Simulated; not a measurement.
# Equation of state of ScAg

```cif
data_structure
_symmetry_space_group_name_H-M 'Pm-3m'
_symmetry_Int_Tables_number 221
_cell_length_a 3.4120
_cell_length_b 3.4120
_cell_length_c 3.4120
_cell_angle_alpha 90.000
_cell_angle_beta 90.000
_cell_angle_gamma 90.000
_cell_volume 39.72
loop_
_atom_site_label
_atom_site_type_symbol
_atom_site_symmetry_multiplicity
_atom_site_Wyckoff_symbol
_atom_site_fract_x
_atom_site_fract_y
_atom_site_fract_z
_atom_site_occupancy
Sc1 Sc 1 b 0.50000 0.50000 0.50000 1
Ag1 Ag 1 a 0.00000 0.00000 0.00000 1
```

The runs use the primitive cell with vectors (3.412, 0.000, 0.000), (0.000, 3.412, 0.000), (0.000, 0.000, 3.412) Å, to which the k mesh refers.

Symmetry: Pm-3m, No. 221, cubic system. Conventional cell: a = 3.412 Å, b = 3.412 Å, c = 3.412 Å, α = 90.00°, β = 90.00°, γ = 90.00°. Sc (site symmetry m-3m) is surrounded by 8 Ag at 2.95 Å. Ag (site symmetry m-3m) is surrounded by 8 Sc at 2.95 Å.

The cell is COD entry 1509537, as deposited and not checked against the literature; nothing was relaxed.

Levels of theory: DFT, PBEsol, all-electron LAPW, scalar-relativistic; DFT, PBEsol, PAW with the program's default frozen-core files, scalar-relativistic.

For LAPW: a Γ-centred 10×10×10 k mesh, Fermi–Dirac smearing of 0.05 eV, basis error target 0.5 meV/atom, no spin polarisation. PAW takes a cutoff of 420 eV at this cell (files made with PBE, cores remade for this functional). The runs share mesh, smearing and spin set-up. Plane-wave (PAW) pressures include the program's estimate of the Pulay term.

The cell above is scaled evenly, with fractional coordinates and shape held.

```
V/V(cell)  V (Å³/atom)  P, LAPW (GPa)  P, PAW (GPa)
   0.9400       18.669           3.68          3.69
   0.9600       19.066           1.51          1.52
   0.9800       19.464              ?             ?
   0.9900       19.662          -1.32         -1.32
   1.0000       19.861          -2.17         -2.16
   1.0100       20.059          -2.96         -2.96
   1.0200       20.258          -3.72         -3.71
   1.0400       20.655          -5.10         -5.09
   1.0600       21.052          -6.32         -6.32
```

Problem. Fill in the row V/V(cell) = 0.9800.

Solution. P, LAPW (GPa) = -0.43, P, PAW (GPa) = -0.43.

Problem. What do Birch–Murnaghan fits to the pressures give?

Solution. LAPW: V0 = 19.37 Å³/atom, B0 = 92 GPa, B0′ = 4.6; PAW: V0 = 19.37 Å³/atom, B0 = 92 GPa, B0′ = 4.6.

PAW's V0 lies 0.01 % from the all-electron value and its B0 0.0 %. Symmetry fixes shape and coordinates here, so this is the relaxed modulus.

Run times: 18 timed runs behind this (inputs of 2 atoms) took 3.8 to 15 s of wall time each (median 8.8 s), on one thread of Arm Neoverse V1 or Intel Xeon 6975P-C (Granite Rapids). Launch command: `dft run input.yaml --threads 1 --pin off --max-ram 3072MiB --backend cpu --events-out ev --progress --plain --runs-dir out`. The hosts were shared, and the program was a development build.
